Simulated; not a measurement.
# AlP: band structure with PBEsol

**Measured values to compare with.**

From a printed reference work, data compilation, for a bulk crystal of AlP at 4.2 K: band gap 2.505 eV (indirect).

The system is AlP.

```
P Al
1.0
     0.00000    2.72550    2.72550
     2.72550    0.00000    2.72550
     2.72550    2.72550    0.00000
P Al
1 1
Direct
  0.75000 0.75000 0.75000
  0.00000 0.00000 0.00000
```

```yaml
Program: an electronic-structure code
Task: band structure
Functional: PBEsol
Potentials_or_basis: all-electron PAW datasets made for the crystal
Cutoff: 180 eV (chosen from the basis error)
k_mesh: 8 × 8 × 8
Occupations: fermi-dirac, width 0.05 eV
Spin: no spin polarisation
```

The pressure is 0.9 GPa, the band gap on the k mesh is 1.43 eV, indirect (least direct gap 3.24 eV) and the band gap along the path is 1.43 eV, indirect (least direct gap 3.24 eV).

Levels at the corners of the path, in eV from the valence-band top:
```csv
point,band 2,band 3,band 4,band 5,band 6,band 7
Γ,0.00,0.00,0.00,3.24,4.51,4.51
X,-5.36,-2.13,-2.13,1.43,2.37,11.03
W,-4.95,-3.24,-2.88,4.22,5.92,6.04
K,-5.06,-3.49,-1.76,2.31,5.04,8.41
Γ,0.00,0.00,0.00,3.24,4.51,4.51
L,-5.60,-0.77,-0.77,2.75,4.74,4.74
U,-5.06,-3.49,-1.76,2.31,5.04,8.41
W,-4.95,-3.24,-2.88,4.22,5.92,6.04
```

Wall time 4.1 s on 1 thread of Intel(R) Xeon(R) 6975P-C (Granite Rapids), on a shared host, peak memory 0.38 GiB.

A measured gap of AlP is 2.505 eV (indirect; 4.2 K; a printed reference work, data compilation); the calculated 1.43 eV misses it by -1.07 eV. The value is that of PBEsol, without temperature or zero-point motion. Semilocal functionals fall short of measured gaps as a rule.
